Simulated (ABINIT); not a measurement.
Runs of ABINIT 10.8.3 (patched build) on SrSi. It takes space group Cmcm (No. 63, orthorhombic). The conventional cell has a = 4.830 Å, b = 11.330 Å, c = 4.040 Å, α = 90.00°, β = 90.00°, γ = 90.00°. Sr (site symmetry m2m) has 7 Si at 3.26 to 3.36 Å as nearest neighbours. Si (site symmetry m2m) is surrounded by 2 Si at 2.51 Å. 

```csv
task,level,potentials or basis,k mesh,cutoff (eV),bands in the sums,broadening (eV),scissor shift (eV),tensor components,gap on the mesh (eV),pressure (GPa),largest force (eV/Å)
single point,PBEsol,PseudoDojo NC SR PBEsol v0.4.1 standard,4 × 4 × 5,762,-,-,-,-,none,-2.0,0.33
optical spectrum,LDA,PseudoDojo NC SR LDA v0.4.1 standard,8 × 8 × 8,707,26,0.1,0,11 × 22 × 33,none,-,(a)
optical spectrum,PBEsol,PseudoDojo NC SR PBEsol v0.4.1 standard,8 × 8 × 8,762,22,0.15,0,11 × 22 × 33,none,-2.0,0.28
single point,LDA,PseudoDojo NC SR LDA v0.4.1 standard,4 × 4 × 5,707,-,-,-,-,none,-,0.35
```

Alike in all rows: no spin polarisation; cell as given; smearing fermi-dirac 0.05 eV.

Estimate the missing entries.

(a) 0.30.

Caveats: the cutoff is short for stress, so the pressure is rough (some runs); the intraband (Drude) term is left out (some runs); spectra need much finer meshes, so this one isn't converged (some runs); independent-particle spectra lack excitons (some runs).

A k mesh can miss the band edges, and the runs leave out spin-orbit coupling on Sr.

A gap of «none» marks a metal or a gap under the smearing width.

Timing: 4 timed runs behind this (inputs of 4 atoms) took 47 s to 15 min of wall time each, on one thread of Arm Neoverse V2 or Intel Xeon 6975P-C (Granite Rapids). For example: LDA single point, 47 s; PBEsol single point, 68 s. Each time covers all that its run computed. The hosts were shared, so the times are rough.
